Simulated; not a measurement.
# SnAu5: a faulty run and its cure

Intended: SnAu5, PBEsol, plane waves and PAW. The input:

```yaml
crystal:
  lattice:
    - [2.5459997064, 1.4699336158, 4.77767]
    - [-2.5459997064, 1.4699336158, 4.77767]
    - [0.0, -2.9398672317, 4.77767]
  atoms:
    - { symbol: Sn, position: [0.0, 0.0, 0.0] }
    - { symbol: Au, position: [0.6693, 0.6693, 0.6693] }
    - { symbol: Au, position: [0.3307, 0.3307, 0.3307] }
    - { symbol: Au, position: [0.5, 0.17365, 0.82635] }
    - { symbol: Au, position: [0.82635, 0.5, 0.17365] }
    - { symbol: Au, position: [0.17365, 0.82635, 0.5] }
basis:
  ecutwfc: 420
kpoints:
  mp_grid: { grid: [12, 12, 12] }
hamiltonian:
  xc: pbe96
scf:
  occupations: { method: gaussian, width: 0.1 }
output:
  forces: true
  stress: true
  eigenvalues: true
```

Command:

```bash
dft run input.yaml --threads 1 --pin off --max-ram 2560MiB --backend cpu --events-out ev --progress --plain --runs-dir out
```

Output, shortened:

```text
Error: YAML parse error: error: line 18 column 7: hamiltonian.xc: unknown variant `pbe96`, expected one of `lda`, `lda-pw`, `pw92`, `pbe`, `pbesol`, `rpbe`, `revpbe`, `blyp`, `pbe0`, `revpbe0`, `b3lyp`, `b3lyp5`, `hse06`, `wpbeh`, `hiss`, `lc_wpbe`, `cam_b3lyp`, `hf`, `r2scan`, `r2scanh`, `r2scan0`, `r2scan50`
  --> <input>:18:7
   |
16 |   mp_grid: { grid: [12, 12, 12] }
17 | hamiltonian:
18 |   xc: pbe96
   |       ^ hamiltonian.xc: unknown variant `pbe96`, expected one of `lda`, `lda-pw`, `pw92`, `pbe`, `pbesol`, `rpbe`, `revpbe`, `blyp`, `pbe0`, `revpbe0`, `b3lyp`, `b3lyp5`, `hse06`, `wpbeh`, `hiss`, `lc_wpbe`, `cam_b3lyp`, `hf`, `r2scan`, `r2scanh`, `r2scan0`, `r2scan50`
19 | scf:
20 |   occupations: { method: gaussian, width: 0.1 }
   |
```

Problem. What is the cause?
A. A charge on a gapped cell under fixed occupations
B. Plain mixing at a large step in a long cell
C. A functional's name that the program doesn't know
D. An atom listed twice
E. A Hubbard U on a shell that the atom lacks

Solution. C. The name isn't in the program's list. The cure is a listed name.

The change to the input:

```diff
 hamiltonian:
-  xc: pbe96
+  xc: pbesol
```

Result of the mended run: a pressure of -0.03 GPa, a largest force of 0.079 eV/Å, no gap.

Time of the mended run: 3.7 min on 1 thread of AMD EPYC 7R43 64-Core Processor (Zen 3), with other jobs on the host, peak memory 1.1 GiB.